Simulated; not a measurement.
**SnSe (Fm-3m): a single-point run**

Aim: a sound single-point run of SnSe (Fm-3m). The structure is shown as the input types it.

Method: DFT PBE, scalar-relativistic, plane waves, PAW.

3 further runs of the same task are left out: 3 set aside as unsound or not needed. Runs told in other sessions of the task aren't counted.

### Step 1. The structure to begin with

Symmetry: Fm-3m, No. 225, cubic system. Conventional cell: a = 6.061 Å, b = 6.061 Å, c = 6.061 Å, α = 90.00°, β = 90.00°, γ = 90.00°. Sn (site symmetry m-3m) is surrounded by 6 Se at 3.03 Å. Se (site symmetry m-3m) has 6 Sn at 3.03 Å in its first shell of neighbours.

Structure file:

```
Sn Se
1.0
     0.00000    3.03053    3.03053
     3.03053    0.00000    3.03053
     3.03053    3.03053    0.00000
Sn Se
1 1
Direct
  0.00000 0.00000 0.00000
  0.50000 0.50000 0.50000
```

### Step 2. Running it

The input, input.yaml:

```yaml
crystal:
  lattice:
    - [0.0, 3.0305349785, 3.0305349785]
    - [3.0305349785, 0.0, 3.0305349785]
    - [3.0305349785, 3.0305349785, 0.0]
  atoms:
    - { symbol: Sn, position: [0.0, 0.0, 0.0] }
    - { symbol: Se, position: [0.5, 0.5, 0.5] }
basis:
  ecutwfc: 420
  ecutrho_ratio: 2
kpoints:
  mp_grid: { grid: [10, 10, 10] }
hamiltonian:
  xc: pbe
scf:
  occupations: { method: gaussian, width: 0.05 }
  max_iter: 100
output:
  forces: true
  stress: true
```

Started as:

```console
> dft run input.yaml --threads 2 --pin off --max-ram 2662MiB --backend cpu --events-out ev --progress --plain --runs-dir out
```

What happens when this is run?

This run ends as converged, with warnings (cutoff below recommended). Its log warns: «basis.ecutrho_ratio = 2 (ecutrho = 840 eV) is below the records' recommended 1680 eV»

Look at the input: basis.ecutrho_ratio is 2. The density cutoff must be at least four times the energy cutoff of the waves.

Run again and compare: set basis.ecutrho_ratio to 4.
